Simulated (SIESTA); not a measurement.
**TiHg in SIESTA: convergence with real-space mesh cutoff**

Input of the first run (real-space mesh cutoff 100 Ry); the others differ in this setting and in those tied to it:

File TiHg.fdf:

```
SystemName                      TiHg
SystemLabel                     TiHg
NumberOfSpecies                 2
NumberOfAtoms                   6
%block ChemicalSpeciesLabel
  1  22 Ti
  2  80 Hg
%endblock ChemicalSpeciesLabel

LatticeConstant                 1.0 Ang
%block LatticeVectors
     3.0090000000     0.0000000000     0.0000000000
     0.0000000000     3.0090000000     0.0000000000
     0.0000000000     0.0000000000    25.1025000000
%endblock LatticeVectors
AtomicCoordinatesFormat         Fractional
%block AtomicCoordinatesAndAtomicSpecies
     0.5000000000     0.5000000000     0.2987750224  1  Ti
     0.0000000000     0.0000000000     0.3792650134  2  Hg
     0.5000000000     0.5000000000     0.4597550045  1  Ti
     0.0000000000     0.0000000000     0.5402449955  2  Hg
     0.5000000000     0.5000000000     0.6207349866  1  Ti
     0.0000000000     0.0000000000     0.7012249776  2  Hg
%endblock AtomicCoordinatesAndAtomicSpecies

%block kgrid.MonkhorstPack
    7   0   0  0.0
    0   7   0  0.0
    0   0   1  0.0
%endblock kgrid.MonkhorstPack
XC.Functional                   GGA
XC.Authors                      RPBE
PAO.BasisSize                   DZP
PAO.EnergyShift                 0.003 Ry
Mesh.Cutoff                     100 Ry
OccupationFunction              FD
ElectronicTemperature           0.05 eV
Slab.DipoleCorrection           vacuum
MaxSCFIterations                120
SCF.MustConverge                false
SCF.Mixer.Method                Pulay
SCF.Mixer.Weight                0.25
SCF.Mixer.History               8
SCF.DM.Tolerance                5.0e-05
SCF.H.Tolerance                 1.0e-03 eV
WriteForces                     true
Charge.Mulliken                 end
%block PAO.Basis
  Ti 5
  n=3 0 2
    3.138 0.000
  n=4 0 2
    8.861 0.000
  n=3 1 2
    3.561 0.000
  n=4 1 1
    8.861
  n=3 2 2
    6.254 0.000
  Hg 5
  n=5 0 2
    2.588 0.000
  n=6 0 2
    5.715 0.000
  n=5 1 2
    3.064 0.000
  n=6 1 1
    5.715
  n=5 2 2
    4.967 0.000
%endblock PAO.Basis
```

Potentials or basis: PseudoDojo 0.4 standard (PBE files), DZP (energy shift 0.003 Ry; two zetas on semicore shells).

Command:

```bash
$ siesta < TiHg.fdf > TiHg.out 2>&1
```

Hardware: 1 thread of Arm Neoverse V2, on a shared host.

Question: The values tried are 100 Ry, 150 Ry, 200 Ry, 300 Ry, 400 Ry, 500 Ry, 700 Ry, 900 Ry, 1200 Ry, loosest first. From which on does the energy stay within 1 meV/atom of the tightest run that finished?

Answer: From 300 Ry on.

```tsv
real-space mesh cutoff	energy less the tightest run, at zero smearing (meV/atom)	largest force (eV/Å)	SCF cycles	CPU time (s)	peak memory (GiB)
100 Ry	-9.56	0.418	32	30	0.18
150 Ry	-3.52	0.420	32	36	0.19
200 Ry	-1.20	0.418	29	44	0.22
300 Ry	-0.51	0.420	30	55	0.25
400 Ry	-0.08	0.419	30	88	0.34
500 Ry	-0.09	0.421	30	130	0.45
700 Ry	-0.06	0.418	28	130	0.49
900 Ry	0.01	0.419	31	250	0.78
1200 Ry	0.00	0.420	31	320	0.95
```

Against the tightest run, the largest force stays within 0.005 eV/Å from 100 Ry on. Values are those asked for, which the program may round to a finer grid. The tightest run that finished is the yardstick and may itself not be fully converged.

Caveat, for the tightest run too: the valence orbitals were made in a potential fitted to the semicore shell under them, which widens gaps by tenths of an eV or more; the potentials were made for another functional, which shifts forces and pressure; the basis of atomic orbitals isn't converged, which shifts pressures, moduli and gaps. Spin-orbit coupling is left out, which matters for the levels of Hg.
